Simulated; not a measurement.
From barrier to diffusion: H in SiC

Theory: DFT PBE, scalar-relativistic, plane waves, PAW. (420 eV cutoff, 2×2×2 k-mesh, shifted by half a step, Gaussian smearing of 0.02 eV, no spin polarisation)

Host crystal, relaxed:

```cif
data_structure
_symmetry_space_group_name_H-M 'P 1'
_symmetry_Int_Tables_number 1
_cell_length_a 3.0969
_cell_length_b 3.0969
_cell_length_c 3.0969
_cell_angle_alpha 60.000
_cell_angle_beta 60.000
_cell_angle_gamma 60.000
_cell_volume 21.00
loop_
_atom_site_label
_atom_site_type_symbol
_atom_site_fract_x
_atom_site_fract_y
_atom_site_fract_z
_atom_site_occupancy
Si1 Si 0.25000 0.25000 0.25000 1
C1 C 0.00000 0.00000 0.00000 1
```

In a supercell of 32 host sites with charge +1, interstitial H hops to an equivalent place, moving 1.03 Å. Climbing-image nudged elastic band at fixed cell; the order of the saddle wasn't checked, and the small cell leaves errors of about a tenth of an eV. Zero-point motion and tunnelling, which matter for H, are left out.

| image | path (Å) | E − E(0) (eV) |
| --- | --- | --- |
| 0 | 0.00 | 0.000 |
| 1 | 0.21 | 0.045 |
| 2 | 0.42 | 0.304 |
| 3 | 0.63 | 0.510 |
| 4 | 0.84 | 0.304 |
| 5 | 1.05 | 0.045 |
| 6 | 1.26 | 0.000 |

Task: What are the barriers forward and back, and what attempt frequency does the shape suggest?

Result: Forward 0.51 eV, back 0.51 eV, the ends being level. For a sinusoidal profile E_b sin²(πx/l), with the H atom alone moving, ν = (1/l)√(E_b/2m) = 4.8×10¹³ s⁻¹, within an order of magnitude of the customary 10¹³ s⁻¹; a true prefactor needs the vibrations at the minimum and at the saddle.

Task: With ν = 10¹³ s⁻¹, give the forward jump rate along this one path, the wait 1/k for that jump, the diffusivity D ≈ l²k and the distance √(Dt) covered in an hour at 300, 600 and 1000 K, taking the host as solid throughout.

Result: k = ν exp(−E_b/k_BT):
```tsv
T (K)	k (1/s)	wait (s)	D (cm²/s)	√(Dt) in 1 h (nm)
300	2.8×10⁴	3.6×10⁻⁵	2.9×10⁻¹²	1024
600	5.3×10⁸	1.9×10⁻⁹	5.5×10⁻⁸	1.4×10⁵
1000	2.7×10¹⁰	3.7×10⁻¹¹	2.9×10⁻⁶	1.0×10⁶
```

D = l²k holds for six equivalent jumps in three dimensions (z l²k/6) and is a scale otherwise. Long-range transport needs a connected net of such jumps, and traps slow it. D is that of an interstitial already there. An error of 0.1 eV in the barrier changes k by a factor of 48 at 300 K and 3.2 at 1000 K.

Cost: 1 run of about 8.3 core-minutes, on Arm Neoverse V1 (shared hosts).